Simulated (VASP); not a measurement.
# CdS: RPA pressure from two volumes

CdS, F-43m (no. 216), 2 atoms in the cell. PBE, RPA total energies; PAW potentials Cd_GW, S_GW (PBE set).

k mesh of the exchange step: 10 × 10 × 10; Volumes (share of the given one): 0.97, 1.03; Procedure: DFT and exact exchange, then all-in-one ACFDT.

## Input

INCAR.step1:
```
SYSTEM = CdS
ISMEAR   = 0              ! smearing method
SIGMA    = 0.05           ! smearing width, eV
EDIFF    = 1E-8           ! SCF threshold, eV
PREC     = Accurate       ! precision mode
LASPH    = .True.         ! aspherical terms in the spheres
LREAL    = .False.        ! projectors in reciprocal space
LCHARG   = .False.        ! write CHGCAR
ENCUT    = 400            ! plane-wave cutoff, eV
GGA      = PE             ! functional
LWAVE    = .True.         ! write WAVECAR
ALGO     = Normal         ! electronic algorithm
KPAR     = 4             
```

INCAR.step2, as INCAR.step1 but for:
```
- LWAVE = .True.
- ALGO = Normal
+ ALGO = Eigenval
+ NELM = 1
+ LWAVE = .False.
+ PRECFOCK = Fast
+ LHFCALC = .True.
+ AEXX = 1.0
+ ALDAC = 0.0
+ AGGAC = 0.0
+ HFRCUT = -1
```

INCAR.step3:
```
SYSTEM = CdS
ISMEAR   = 0              ! smearing method
SIGMA    = 0.05           ! smearing width, eV
EDIFF    = 1E-8           ! SCF threshold, eV
PREC     = Accurate       ! precision mode
LASPH    = .True.         ! aspherical terms in the spheres
LREAL    = .False.        ! projectors in reciprocal space
LCHARG   = .False.        ! write CHGCAR
ENCUT    = 400            ! plane-wave cutoff, eV
GGA      = PE             ! functional
ALGO     = ACFDT          ! electronic algorithm
NOMEGA   = 16             ! frequency points
LWAVE    = .False.        ! write WAVECAR
PRECFOCK = Fast         
ESF_SPLINES= .True.        
```

KPOINTS.step1:
```
Automatic mesh
0
Gamma
  10 10 10
  0 0 0
```

KPOINTS.step3:
```
Automatic mesh
0
Gamma
  3 3 3
  0 0 0
```

POSCAR.step1:
```
CdS
1.0
    0.0000000000      2.8870383898      2.8870383898
    2.8870383898      0.0000000000      2.8870383898
    2.8870383898      2.8870383898      0.0000000000
Cd S
1 1
Direct
    0.0000000000      0.0000000000      0.0000000000
    0.7500000000      0.7500000000      0.7500000000
```

POSCAR.step4:
```
CdS
1.0
    0.0000000000      2.9453781157      2.9453781157
    2.9453781157      0.0000000000      2.9453781157
    2.9453781157      2.9453781157      0.0000000000
Cd S
1 1
Direct
    0.0000000000      0.0000000000      0.0000000000
    0.7500000000      0.7500000000      0.7500000000
```

Commands (each step's output is kept before the next begins):
```
cat potpaw_PBE.64/Cd_GW/POTCAR potpaw_PBE.64/S_GW/POTCAR > POTCAR
cp INCAR.step1 INCAR
cp KPOINTS.step1 KPOINTS
cp POSCAR.step1 POSCAR
mpirun -np 4 vasp_std > vasp.out
cp INCAR.step2 INCAR
mpirun -np 4 vasp_std > vasp.out
rm WAVECAR CHG
cp INCAR.step3 INCAR
cp KPOINTS.step3 KPOINTS
mpirun -np 4 vasp_std > vasp.out
rm WAVECAR CHG
cp INCAR.step1 INCAR
cp KPOINTS.step1 KPOINTS
cp POSCAR.step4 POSCAR
mpirun -np 4 vasp_std > vasp.out
cp INCAR.step2 INCAR
mpirun -np 4 vasp_std > vasp.out
rm WAVECAR CHG
cp INCAR.step3 INCAR
cp KPOINTS.step3 KPOINTS
mpirun -np 4 vasp_std > vasp.out
```

## Result

- RPA pressure (GPa): 0.8
- Volumes (Å³/atom): 24.063, 25.552
- Energy, smaller less larger volume (meV/atom): 7.6
- Pressure with exact exchange and no correlation (GPa): 5.9
- Pressure from correlation alone (GPa): -5.1
- Pressure in PBE (GPa): 2.9

The pressure is the energy difference between the two volumes (0.97 and 1.03 of the given one) over their difference.

VASP 6.6.1 took 1750 s on 4 cores (Intel Xeon Platinum 8259CL @ 2.50GHz (Skylake/Cascade Lake)), a shared host.
